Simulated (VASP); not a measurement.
# MgO (Fm-3m) in VASP: further runs, part 2 of 2

VASP 6.6.1.

## (4) Optical spectrum, HSE06+D3(BJ)

File POSCAR:

```
MgO
2.9656
    0.000000000000      0.707108643344      0.707108643344
    0.707108643344      0.000000000000      0.707108643344
    0.707108643344      0.707108643344      0.000000000000
Mg O
1 1
Direct
    0.0000000000      0.0000000000      0.0000000000
    0.5000000000      0.5000000000      0.5000000000
```

File INCAR.step1:

```
SYSTEM = MgO
  PREC = Accurate
  ENCUT = 200
  EDIFF = 1E-5
  ISMEAR = -1
  SIGMA = 0.05
  LREAL = .False.
  LASPH = .True.
  NELM = 100
  ALGO = Normal
  ISIF = 2
  LWAVE = .True.
  LCHARG = .False.
  NBANDS = 36
  GGA = PE
```

File INCAR.step2:

```
SYSTEM = MgO
  PREC = Accurate
  ENCUT = 200
  EDIFF = 1E-7
  ISMEAR = -1
  SIGMA = 0.05
  LREAL = .False.
  LASPH = .True.
  NELM = 100
  ALGO = Normal
  ISIF = 2
  LWAVE = .False.
  LCHARG = .False.
  GGA = PE
  LHFCALC = .True.
  HFSCREEN = 0.2
  PRECFOCK = Fast
  IVDW = 12
  VDW_S6 = 1.0
  VDW_S8 = 2.31
  VDW_A1 = 0.383
  VDW_A2 = 5.685
  LOPTICS = .True.
  NBANDS = 36
  NEDOS = 2000
  CSHIFT = 0.1
  ISTART = 1
```

File KPOINTS:

```
Automatic mesh
0
Gamma
  6 6 6
  0 0 0
```

Potentials or basis: VASP PAW PBE potentials, release 54 (Mg, O).

Launch:

```console
> cat potpaw_PBE.54/Mg/POTCAR potpaw_PBE.54/O/POTCAR > POTCAR
> cp INCAR.step1 INCAR
> mpirun -np 1 vasp_std > vasp.out
> cp INCAR.step2 INCAR
> mpirun -np 1 vasp_std > vasp.out
```

OUTCAR:

```text
SYSTEM = MgO
   PREC = Accurate
   ENCUT = 200
   EDIFF = 1E-7
   ISMEAR = -1
   LREAL = .False.
   LASPH = .True.
   NELM = 100
   ISIF = 2
   GGA = PE
   LHFCALC = .True.
   HFSCREEN = 0.2
   PRECFOCK = Fast
   IVDW = 12
   ISTART = 1
 IVDW          = 12

 ion  position               nearest neighbor table
   1  0.000  0.000  0.000-   2 2.10   2 2.10   2 2.10   2 2.10   2 2.10   2 2.10
   2  0.500  0.500  0.500-   1 2.10   1 2.10   1 2.10   1 2.10   1 2.10   1 2.10

  LATTYP: Found a face centered cubic cell.
 ALAT       =     4.1940027854

  Lattice vectors:

 A1 = (   0.0000000000,   2.0970013927,   2.0970013927)
 A2 = (   2.0970013927,   0.0000000000,   2.0970013927)
 A3 = (   2.0970013927,   2.0970013927,   0.0000000000)

Analysis of symmetry for initial positions (statically):
=====================================================================
 Subroutine PRICEL returns:
 Original cell was already a primitive cell.

 Routine SETGRP: Setting up the symmetry group for a
 face centered cubic supercell.

 Subroutine GETGRP returns: Found 48 space group operations
 (whereof 48 operations were pure point group operations)
 out of a pool of 48 trial point group operations.

The static configuration has the point symmetry O_h .

Analysis of symmetry for dynamics (positions and initial velocities):
=====================================================================
 Subroutine PRICEL returns:
 Original cell was already a primitive cell.

 Routine SETGRP: Setting up the symmetry group for a
 face centered cubic supercell.

 Subroutine GETGRP returns: Found 48 space group operations
 (whereof 48 operations were pure point group operations)
 out of a pool of 48 trial point group operations.

The dynamic configuration has the point symmetry O_h .

 Subroutine INISYM returns: Found 48 space group operations
 (whereof 48 operations are pure point group operations),
 and found     1 'primitive' translations

----------------------------------------------------------------------------------------

                                     Primitive cell

  volume of cell :      18.4428

  direct lattice vectors                    reciprocal lattice vectors
     0.000000000  2.097001393  2.097001393    -0.238435702  0.238435702  0.238435702
     2.097001393  0.000000000  2.097001393     0.238435702 -0.238435702  0.238435702
[... 133 lines left out ...]
 E-fermi :   3.1946     XC(G=0):  -9.1234

 val. band max:        2.1966085836   @ k =   0.0000   0.0000   0.0000
 cond. band min:       8.2124691270   @ k =   0.0000   0.0000   0.0000
 fundamental gap:      6.0158605434
 Fermi energy:         3.1946164431

 k-point     1 :       0.0000    0.0000    0.0000
  band No.  band energies     occupation
      1     -17.9165      2.00000
      2       2.1964      2.00000
      3       2.1964      2.00000
      4       2.1966      2.00000
      5       8.2125      0.00000
      6      20.0535      0.00000
[... 280 lines left out ...]
      2      -1.7515      2.00000
      3      -0.4269      2.00000
      4       0.2074      2.00000
      5      14.8322      0.00000
      6      15.8374      0.00000
[... 8 lines left out ...]
     15      41.6615      0.00000
     16      43.7080      0.00000
 [bands above 16 left out]

------------------------ aborting loop because EDIFF is reached ----------------------------------------

 Edisp (eV)   -0.68064

 E8    (eV) :    -0.4163

  FORCE on cell =-STRESS in cart. coord.  units (eV):
  Direction    XX          YY          ZZ          XY          YZ          ZX
  --------------------------------------------------------------------------------------
  -------------------------------------------------------------------------------------
  Total     -19.28612   -19.28612   -19.28612     0.00000     0.00000     0.00000
  in kB   -1675.44132 -1675.44132 -1675.44132     0.00000     0.00000     0.00000
  external pressure =    -1675.44 kB  Pullay stress =        0.00 kB

 VOLUME and BASIS-vectors are now :
 -----------------------------------------------------------------------------
  energy-cutoff  :      200.00
  volume of cell :       18.44
      direct lattice vectors                 reciprocal lattice vectors
     0.000000000  2.097001393  2.097001393    -0.238435702  0.238435702  0.238435702
     2.097001393  0.000000000  2.097001393     0.238435702 -0.238435702  0.238435702
     2.097001393  2.097001393  0.000000000     0.238435702  0.238435702 -0.238435702

 POSITION                                       TOTAL-FORCE (eV/Angst)
 -----------------------------------------------------------------------------------
      0.00000      0.00000      0.00000        -0.000000      0.000000     -0.000000
      2.09700      2.09700      2.09700         0.000000     -0.000000      0.000000
 -----------------------------------------------------------------------------------
    total drift:                                0.000000      0.000000      0.000000

  FREE ENERGIE OF THE ION-ELECTRON SYSTEM (eV)
  ---------------------------------------------------
  free  energy   TOTEN  =       -15.7796740382 eV

  energy  without entropy=      -15.7796740381  energy(sigma->0) =      -15.77967404

 electrical conductivity sigma (Mega S m-1) (frequency dependency in vasprun.xml)
  --------------------------------------------------------------------------------------
       0.000       0.000       0.000
      -0.000       0.000      -0.000
       0.000      -0.000       0.000

  frequency dependent IMAGINARY DIELECTRIC FUNCTION (independent particle, no local field effects) density-density
     E(ev)      X         Y         Z        XY        YZ        ZX
  --------------------------------------------------------------------------------------------------------------
     0.00000     0.00000     0.00000     0.00000     0.00000     0.00000     0.00000
     1.22784     0.00270     0.00270     0.00270    -0.00000     0.00000     0.00000
     2.45568     0.00600     0.00600     0.00600    -0.00000     0.00000     0.00000
     3.68352     0.01125     0.01125     0.01125     0.00000     0.00000     0.00000
     4.91135     0.02660     0.02660     0.02660     0.00000     0.00000     0.00000
     6.13919     0.68043     0.68043     0.68043     0.00000     0.00000     0.00000
[... 92 lines left out ...]
   120.32818     0.00008     0.00008     0.00008    -0.00000    -0.00000     0.00000
   121.55602     0.00007     0.00007     0.00007    -0.00000    -0.00000     0.00000

  frequency dependent      REAL DIELECTRIC FUNCTION (independent particle, no local field effects) density-density
     E(ev)        X           Y           Z          XY          YZ          ZX
  --------------------------------------------------------------------------------------------------------------
     0.00000     2.69553     2.69553     2.69553    -0.00000    -0.00000     0.00000
     1.22784     2.71182     2.71182     2.71182     0.00000    -0.00000     0.00000
     2.45568     2.76415     2.76415     2.76415     0.00000    -0.00000     0.00000
     3.68352     2.86659     2.86659     2.86659     0.00000    -0.00000     0.00000
     4.91135     3.07403     3.07403     3.07403     0.00000     0.00000     0.00000
     6.13919     2.69282     2.69282     2.69282     0.00000     0.00000     0.00000
[... 92 lines left out ...]
   120.32818     0.95875     0.95875     0.95875     0.00000     0.00000    -0.00000
   121.55602     0.95968     0.95968     0.95968     0.00000     0.00000    -0.00000

  frequency dependent IMAGINARY DIELECTRIC FUNCTION (independent particle, no local field effects) current-current
     E(ev)      X         Y         Z        XY        YZ        ZX
  --------------------------------------------------------------------------------------------------------------
     0.00000     5.52504     5.52504     5.52504     0.00000    -0.00000    -0.00000
     1.22784     0.28160     0.28160     0.28160     0.00000    -0.00000    -0.00000
     2.45568     0.14972     0.14972     0.14972     0.00000    -0.00000    -0.00000
     3.68352     0.11264     0.11264     0.11264     0.00000    -0.00000    -0.00000
     4.91135     0.11117     0.11117     0.11117     0.00000    -0.00000    -0.00000
     6.13919     0.72588     0.72588     0.72588     0.00000    -0.00000    -0.00000
[... 92 lines left out ...]
   120.32818     0.00001     0.00001     0.00001     0.00000     0.00000    -0.00000
   121.55602     0.00001     0.00001     0.00001     0.00000     0.00000    -0.00000

  frequency dependent      REAL DIELECTRIC FUNCTION (independent particle, no local field effects) current-current
     E(ev)        X           Y           Z          XY          YZ          ZX
  --------------------------------------------------------------------------------------------------------------
     0.00000     2.69550     2.69550     2.69550     0.00000    -0.00000    -0.00000
     1.22784     2.71175     2.71175     2.71175     0.00000    -0.00000    -0.00000
     2.45568     2.76407     2.76407     2.76407     0.00000    -0.00000    -0.00000
     3.68352     2.86649     2.86649     2.86649     0.00000    -0.00000    -0.00000
     4.91135     3.07385     3.07385     3.07385     0.00000    -0.00000    -0.00000
     6.13919     2.66697     2.66697     2.66697     0.00000    -0.00000    -0.00000
[... 92 lines left out ...]
   120.32818     0.95875     0.95875     0.95875    -0.00000     0.00000     0.00000
   121.55602     0.95968     0.95968     0.95968    -0.00000     0.00000     0.00000
```

The run converged, but a check on its numbers failed (symmetry, net force, bounds or a known fault of this set-up), so they aren't taken as properties of the crystal.

Caveat: the k mesh is coarse (spacing up to 0.43 Å⁻¹), so the values aren't converged, least of all with exact exchange; the cutoff lies under the usual one of these potentials, so the numbers hold a large basis-set error; the pressure on the cell as given is tens of GPa; spectra need much finer meshes, so this one isn't converged; independent-particle spectra lack excitons; the PAW data sets were made with another functional, which shifts forces and pressure a little.

## (5) Against experiment

Step 2. Measured gap of MgO: 7.83 eV (quoted in “Electronic structure of alkaline earth and post-transition metal oxides”, 2009, arxiv:0908.1581). This calculation gives 4.93 eV (-2.90 eV). The value is that of revPBE+D3(BJ), without temperature or zero-point motion. Semilocal functionals fall short of measured gaps as a rule. The cell is a database's relaxed one, not the measured one, which moves gaps too.

Step 3. A measured gap of MgO is 7.83 eV (quoted in “Electronic structure of alkaline earth and post-transition metal oxides”, 2009, arxiv:0908.1581); the calculated 5.15 eV misses it by -2.68 eV. The value is that of BLYP, without temperature or zero-point motion. Semilocal functionals fall short of measured gaps as a rule. The cell is a database's relaxed one, not the measured one, which moves gaps too.
